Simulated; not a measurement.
# CaF2: a test of stability by relaxation

The task, for CaF2: break the symmetry and see whether a relaxation comes back.

Method: DFT r2SCAN, scalar-relativistic, plane waves, PAW.

1 further run of the same task is left out (set aside as unsound or not needed).

## 1. The system as given

Symmetry: Fm-3m, No. 225, cubic system. The conventional cell has a = 5.439 Å, b = 5.439 Å, c = 5.439 Å, α = 90.00°, β = 90.00°, γ = 90.00°. Ca (site symmetry m-3m) is surrounded by 8 F at 2.36 Å. F (site symmetry -43m) has 4 Ca at 2.36 Å as nearest neighbours.

Coordinates:

```xyz
6
Lattice="0.0000 -2.7194 -2.7194 -2.7194 0.0000 -2.7194 2.7194 2.7194 -5.4389" Properties=species:S:1:pos:R:3 pbc="T T T"
Ca    0.0000    0.0000    0.0000
Ca    0.0000    0.0000   -5.4389
F     1.3597    1.3597   -4.0792
F    -1.3597   -1.3597   -4.0792
F     1.3597    1.3597   -6.7986
F    -1.3597   -1.3597   -6.7986
```

It is built from the cell relaxed beforehand with the same method (13.41 Å³/atom).

## 2. Zero of the scan

The input, input.yaml:

```yaml
crystal:
  lattice:
    - [0.0, -2.7194476592, -2.7194476592]
    - [-2.7194476592, 0.0, -2.7194476592]
    - [2.7194476592, 2.7194476592, -5.4388953184]
  atoms:
    - { symbol: Ca, position: [0.0, 0.0, 0.0] }
    - { symbol: Ca, position: [0.5, 0.5, 0.5] }
    - { symbol: F, position: [0.125, 0.125, 0.625] }
    - { symbol: F, position: [0.625, 0.625, 0.125] }
    - { symbol: F, position: [0.375, 0.375, 0.875] }
    - { symbol: F, position: [0.875, 0.875, 0.375] }
basis:
  ecutwfc: 500
kpoints:
  mp_grid: { grid: [6, 6, 6] }
hamiltonian:
  xc: r2scan
scf:
  occupations: { method: gaussian, width: 0.05 }
output:
  forces: true
  stress: true
  eigenvalues: true
```

The run is started by

```sh
dft run input.yaml --threads 2 --pin off --max-ram 5120MiB --backend cpu --events-out ev --progress --plain --runs-dir out
```

The log of the run, shortened:

```text
Warning: RAYON_NUM_THREADS=2 ignored (pool sized by the plan → 2); use --threads N
[...]
Pseudopotentials: kind: paw
Pseudopotential: Ca, paw, valence charge 10, recommended cutoff 500 eV (meta_gga), Ca.paw
Pseudopotential: F, paw, valence charge 7, recommended cutoff 500 eV (meta_gga), F.paw
Functional definition: r2SCAN
[...]
Crystal: 6 atoms, lattice volume = 80.446 Å³
Basis set: ecut = 500 eV, 1973 PW (Γ), exchange–correlation on 120×120×200 points (64 copies of the dense FFT grid, shifted against one another)
Bands: 30, of which v1, the nominal top of the filled ones, is band 24 counted from 1 (23 counted from 0)
Symmetry: 24 space group operations
Space group: Fm-3m (ITA 225), of the structure as read, at distance tolerance 4.3e-5 Å
k-points: 32 of 216
[...]
SCF iter   1: F=—  HF=-6896.097799 eV  |F-HF|=—  |Δ(HF+E_count)|=         —  Δρ=9.99e-3  dr2=7.66e-2  dr2_τ=1.40e-1  ethr=1.77e-3  ⟨swp⟩=9.2  Hψ=5179  notcnv=0
[...]
SCF iter   6: F=-6896.239340 eV  HF=-6896.239340 eV  |F-HF|=1.71e-8  |Δ(HF+E_count)|=   4.99e-7  Δρ=9.50e-6  dr2=8.45e-8  dr2_τ=4.71e-9  ethr=2.08e-10  ⟨swp⟩=8.5  Hψ=4341  notcnv=0
[...]
SCF converged after 6 iterations
Free energy (F): -6896.239340 eV
[...]
E sigma→0 (E₀):  -6896.239340 eV
Fermi energy:    6.885040 eV
[...]
--- Forces (eV/Å), atoms counted from 1 ---
  atom   1  Ca     0.00000000     0.00000000     0.00000000
  atom   2  Ca     0.00000000    -0.00000000    -0.00000000
  atom   3  F     -0.00004501    -0.00004501     0.00004501
  atom   4  F     -0.00004501    -0.00004501     0.00004501
  atom   5  F      0.00004501     0.00004501    -0.00004501
  atom   6  F      0.00004501     0.00004501    -0.00004501
[...]
--- Stress (GPa, compression-positive) ---
        0.014217      -0.000024       0.000024
       -0.000024       0.014217       0.000024
        0.000024       0.000024       0.014217
  P = ⅓ Tr σ = 0.0142 GPa (0.142 kbar)
--- Band table (eV; the first three rows and the last of 32) ---
[...]
```

Wall time 2.3 s (2 threads of Intel Xeon 6975P-C (Granite Rapids), shared host); peak memory 0.62 GiB.

The cell is repeated 2 times, 6 atoms in all. Reference values: F = -6896.2393 eV; pressure 0.01 GPa; largest force 0.000 eV/Å; gap on the mesh 8.03 eV.

## 3. Breaking the symmetry

A zone-boundary wave of random shape, sigma 0.05 Å. Displacements in the unstrained cell, with the mean shift removed:

| atom | ux (Å) | uy (Å) | uz (Å) |
| --- | --- | --- | --- |
| Ca1 | 0.054 | -0.114 | 0.015 |
| Ca2 | -0.054 | 0.114 | -0.015 |
| F3 | 0.026 | -0.074 | -0.076 |
| F4 | -0.026 | 0.074 | 0.076 |
| F5 | -0.086 | -0.071 | 0.069 |
| F6 | 0.086 | 0.071 | -0.069 |

## 4. Single point of the disturbed structure

The input, input.yaml:

```yaml
crystal:
  lattice:
    - [0.0, -2.7194476592, -2.7194476592]
    - [-2.7194476592, 0.0, -2.7194476592]
    - [2.7194476592, 2.7194476592, -5.4388953184]
  atoms:
    - { symbol: Ca, position: [0.0351986367, -0.0268416716, -0.0068917575] }
    - { symbol: Ca, position: [0.4648013633, 0.5268416716, 0.5068917575] }
    - { symbol: F, position: [0.1547757953, 0.1180362488, 0.627507747] }
    - { symbol: F, position: [0.5952242047, 0.6319637512, 0.122492253] }
    - { symbol: F, position: [0.3804598898, 0.3856552346, 0.8542037371] }
    - { symbol: F, position: [0.8695401102, 0.8643447654, 0.3957962629] }
basis:
  ecutwfc: 500
kpoints:
  mp_grid: { grid: [6, 6, 6] }
hamiltonian:
  xc: r2scan
scf:
  occupations: { method: gaussian, width: 0.05 }
output:
  forces: true
  stress: true
  eigenvalues: true
```

The run is started by

```sh
dft run input.yaml --threads 2 --pin off --max-ram 5120MiB --backend cpu --events-out ev --progress --plain --runs-dir out
```

The log of the run, shortened:

```text
Warning: RAYON_NUM_THREADS=2 ignored (pool sized by the plan → 2); use --threads N
[...]
[... 4 set-up lines as earlier in the session ...]
[...]
Crystal: 6 atoms, lattice volume = 80.446 Å³
Basis set: ecut = 500 eV, 1973 PW (Γ), exchange–correlation on 120×120×200 points (64 copies of the dense FFT grid, shifted against one another)
Bands: 30, of which v1, the nominal top of the filled ones, is band 24 counted from 1 (23 counted from 0)
Symmetry: 1 space group operations
Space group: P1 (ITA 1), of the structure as read, at distance tolerance 4.3e-5 Å
k-points: 112 of 216 (time reversal used)
[...]
SCF iter   1: F=—  HF=-6895.782839 eV  |F-HF|=—  |Δ(HF+E_count)|=         —  Δρ=1.02e-2  dr2=7.95e-2  dr2_τ=1.48e-1  ethr=1.77e-3  ⟨swp⟩=8.8  Hψ=18316  notcnv=0  defer=1
[...]
SCF iter   7: F=-6895.928918 eV  HF=-6895.928918 eV  |F-HF|=1.50e-8  |Δ(HF+E_count)|=   1.86e-7  Δρ=5.39e-6  dr2=2.54e-8  dr2_τ=2.14e-9  ethr=2.08e-10  ⟨swp⟩=8.4  Hψ=13366  notcnv=0
[...]
SCF converged after 7 iterations
Free energy (F): -6895.928918 eV
[...]
E sigma→0 (E₀):  -6895.928918 eV
Fermi energy:    6.877149 eV
[...]
--- Forces (eV/Å), atoms counted from 1 ---
  atom   1  Ca    -0.49526629     0.79640147     0.19178510
  atom   2  Ca     0.07382332    -1.01315378     0.21939396
  atom   3  F     -0.11694085     0.63382220     0.23102587
  atom   4  F      0.34486982    -0.69812757    -0.47930442
  atom   5  F      0.81947008     0.47792945    -0.57839113
  atom   6  F     -0.62564406    -0.19654853     0.41525200
[...]
--- Stress (GPa, compression-positive) ---
        2.419667      -0.487607      -1.033234
       -0.487607       2.087678       0.154228
       -1.033234       0.154228       2.776050
  P = ⅓ Tr σ = 2.4278 GPa (24.278 kbar)
--- Band table (eV; the first three rows and the last of 112) ---
[...]
```

Run time: 11 s. Hardware: 2 threads of Intel Xeon 6975P-C (Granite Rapids), shared host; peak memory 0.67 GiB.

[end of part 1 of 2]
